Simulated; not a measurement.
**One structure, 3 elements: Na2Te, K2Te, Rb2Te**

Plane-wave DFT with scalar-relativistic PAW potentials, cutoff 420 eV, Γ-centred meshes chosen by cell and gap, Gaussian smearing with energies taken to zero width. Every cell was relaxed (cell and atoms) in a run of its own, within the symmetry of its start. Functional: PBEsol.

All members share space group Fm-3m and the same sites; only the element on one set of sites changes (Na, K, Rb). Members needn't be the stable form of their composition. Energies over the elements, where given, are against the elements' standard states in the same functional (H₂, N₂, O₂ and halogens uncorrected, Hg as a solid). The first member:

Space group Fm-3m (No. 225). a = 7.237 Å, b = 7.237 Å, c = 7.237 Å, α = 90.00°, β = 90.00°, γ = 90.00°
| atom | site | symmetry | x | y | z |
| --- | --- | --- | --- | --- | --- |
| Na | 8c | -43m | 0.2500 | 0.7500 | 0.7500 |
| Te | 4a | m-3m | 0.0000 | 0.0000 | 0.0000 |

Q: How do size, gap and binding change down the group?

A:
```csv
compound,V (Å³/atom),a (Å),gap on mesh (eV),energy over elements (eV/atom)
Na2Te,31.59,7.237,2.03,-0.903
K2Te,44.11,8.089,2.17,-1.002
Rb2Te,49.85,8.426,1.90,-0.983
```

Over the series the volume grows at each step down the group; the gap has no steady trend; binding against the elements is strongest for K.

Spin-orbit coupling is left out, which matters for the bands of heavy elements.

Time and hardware: 7 timed runs behind this took 1.3 to 15 s of wall time each (median 3.1 s), on 1 to 4 threads of Arm Neoverse V2 (where recorded). Launch command of the longest: `dft run input.yaml --threads 1 --pin off --max-ram 1331MiB --backend cpu --events-out ev --progress --plain --runs-dir out`. Some hosts were shared, so the times are rough. The program was a development build.
